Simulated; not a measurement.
**Orbital character of the bands of SnS**

```xyz
2
Lattice="0.0000 2.9000 2.9000 2.9000 0.0000 2.9000 2.9000 2.9000 0.0000" Properties=species:S:1:pos:R:3 pbc="T T T"
Sn    2.9000    2.9000    2.9000
S     0.0000    0.0000    0.0000
```

Atom numbers follow the list: Sn1, S2.

The cell is COD entry 1537798, as deposited and not checked against the literature; nothing was relaxed.

No spin–orbit coupling, which matters for the heavy atoms here.

These are results of DFT, PBEsol, all-electron LAPW, scalar-relativistic, not measurements.

The runs use a Γ-centred 9×9×9 k mesh, Fermi–Dirac smearing of 0.03 eV, basis error target 0.5 meV/atom, no spin polarisation.

Weights are projections on a minimal set of Löwdin-orthogonalised atomic shells, summed over atoms of an element; the rest lies outside that basis, and weights on diffuse cation s shells are inflated where empty shells are missing from it. Energies are in eV from the valence-band top.

Points: Γ (0.000, 0.000, 0.000), X (0.500, 0.000, 0.500).

```
           state              character
     Γ, -4.96 eV                      ?
Γ, -2.69 eV (×3)  S 3p 86 %, Sn 5p 13 %
    X, -12.64 eV                      ?
     X, -6.01 eV                      ?
     X, -6.00 eV                      ?
X, -4.10 eV (×2)  S 3p 70 %, Sn 5p 30 %
```

(1) What belongs in the row "X, -6.01 eV", column "character"?

(2) What belongs in the row "Γ, -4.96 eV", column "character"?

(3) What belongs in the row "X, -12.64 eV", column "character"?

(4) What belongs in the row "X, -6.00 eV", column "character"?

## Answers

(1) S 3p 52 %, Sn 5p 47 %.

(2) Sn 5s 69 %, S 3s 31 %.

(3) S 3s 94 %, Sn 5s 5 %.

(4) Sn 5s 94 %, S 3s 5 %.

Run time: the run behind this (2 atoms in its input) took 16 s of wall time on one thread of Arm Neoverse V2, with a peak memory of 0.29 GiB. The command was `dft run input.yaml --threads 1 --pin off --max-ram 3072MiB --backend cpu --events-out ev --progress --plain --runs-dir out`. The host was shared with other jobs. The program was a development build.
